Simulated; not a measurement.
K: the effect of target pressure

Crystal: K.

```
K
1.0
    -2.69756    2.69756    2.69756
     2.69756   -2.69756    2.69756
     2.69756    2.69756   -2.69756
K
1
Direct
  0.00000 0.00000 0.00000
```

Alike in all runs:

* Program: an electronic-structure code
* Task: relaxation of cell and atoms
* Functional: PBEsol
* Potentials or basis: built-in PAW
* Cutoff: 420 eV (not typed: the program's choice for these potentials)
* k mesh: 7 × 7 × 7
* Occupations: fermi-dirac, width 0.05 eV
* Spin: no spin polarisation

Each run relaxes the cell or the atoms first.

```tsv
target pressure	relaxed volume (Å³/atom)
0 GPa	70.96
2 GPa	?
5 GPa	42.26
10 GPa	34.54
20 GPa	26.72
30 GPa	21.64
```

Problem. What does the run with target pressure 2 GPa give?

Solution. Relaxed volume 51.98 Å³/atom.

Worked out: A parabola through the other rows of the relaxed volume, of slope -3.57 Å³/atom per GPa there, gives 58.93 Å³/atom, against the run's 51.98.

Caveats: the plane-wave basis is chosen anew once the cell has moved, so the energies of steps on either side of that aren't comparable; the PAW data sets come from PBE, with cores solved anew for the run's functional, which leaves a small shift of forces and pressure; the volume moved by over 15 % (some runs).

Timing: 6 timed runs behind this (PBEsol cell relaxation) took 1.3 to 2.6 s of wall time each (median 2 s), on 2 threads of Intel Xeon 6975P-C (Granite Rapids). Launch command: `dft run input.yaml --threads 2 --pin off --max-ram 5632MiB --backend cpu --events-out ev --progress --plain --runs-dir out`. The hosts were shared with other jobs. The program was a development build.
